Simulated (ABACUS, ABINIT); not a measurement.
This is a calculation of CaC2 for ABACUS 3.10.1. Atoms were shifted at random by some hundredths of an Å from the given cell, which wasn't relaxed again for these runs. The cell comes from a database or a generator and needn't be the stable form of this composition.

INPUT

```
INPUT_PARAMETERS
suffix              CaC2
calculation         scf
basis_type          pw
pseudo_dir          ./
symmetry            1
dft_functional      pbesol
ecutwfc             82
pseudo_rcut         7
nspin               1
nbands              13
ks_solver           dav
smearing_method     fd
smearing_sigma      0.00367493
scf_thr             1e-08
scf_nmax            100
mixing_type         broyden
mixing_beta         0.7
cal_force           1
cal_stress          1
kpar                4
```

Contents of STRU:

```
ATOMIC_SPECIES
Ca 40.0780 Ca.upf
C 12.0110 C.upf

LATTICE_CONSTANT
1.8897261246

LATTICE_VECTORS
-1.9342985994 1.9342985994 3.2021112425
1.9342985994 -1.9342985994 3.2021112425
1.9342985994 1.9342985994 -3.2021112425

ATOMIC_POSITIONS
Direct

Ca
0.0
1
0.0083370000 0.0167710000 0.0104380000 1 1 1

C
0.0
2
0.4070900000 0.4071860000 -0.0024080000 1 1 1
0.6045470000 0.6058120000 0.0013410000 1 1 1
```

KPT

```
K_POINTS
0
Gamma
10 10 10 0 0 0
```

Potentials or basis: PseudoDojo NC SR 0.4.1 PBEsol standard, plane waves.

Launch:

```bash
$ OMP_NUM_THREADS=1 mpirun -np 4 abacus > log
```

**Question.** Translate it to ABINIT 10.8.3 (patched build). Potentials or basis there: PseudoDojo NC SR PBEsol v0.4.1 standard, cutoff 1116 eV.

**Answer.** As run (cutoffs and basis follow the program's own potentials, and thresholds, step limits or extra output files can differ):

The input run.abi:

```
# Pseudopotentials
pp_dirpath "./"
pseudos "Ca.upf, C.upf"

# Structure
acell 4.2114770037 4.2114770037 4.2114770037 Angstrom
rprim
    -0.4592922145     0.4592922145     0.7603297465
     0.4592922145    -0.4592922145     0.7603297465
     0.4592922145     0.4592922145    -0.7603297465
ntypat 2
znucl 20 6
natom 3
typat 1 2 2
xcart
     0.0689827196     0.0073252104     0.0887698317
    -0.0084510411    -0.0091528577     4.9418473889
     0.0095256977     0.0002778024     7.3159048622
chkprim 0
chksymtnons 0
tolsym 1.0e-6

# Plane-wave basis
ecut 1115.666836 eV

# k points
kptopt 1
ngkpt 10 10 10
nshiftk 1
shiftk 0.0 0.0 0.0

# Exchange and correlation
ixc -116133

# Bands and occupations
nband 13
occopt 3
tsmear 0.05 eV

# SCF cycle
nstep 100
tolvrs 1.0e-10

# Output
iomode 3
prtwf 0
prtden 0
prteig 0
prtebands 0
enunit 2
```

Potentials or basis: PseudoDojo NC SR PBEsol v0.4.1 standard.

Launch:

```console
$ mpirun --bind-to none -np 4 abinit run.abi > log 2>&1
```

Both were run:

|  | ABACUS | ABINIT |
| --- | --- | --- |
| Pressure | -1.4 GPa | -1.4 GPa |
| Largest force | 0.573 eV/Å | 0.573 eV/Å |

Pressure is positive in compression.

Wall time of the runs with 3 atoms in the input: PBEsol single point in ABINIT, 2.8 min on 4 MPI ranks of Intel Xeon 6975P-C (Granite Rapids). The times give a sense of scale. The hosts were shared with other jobs.
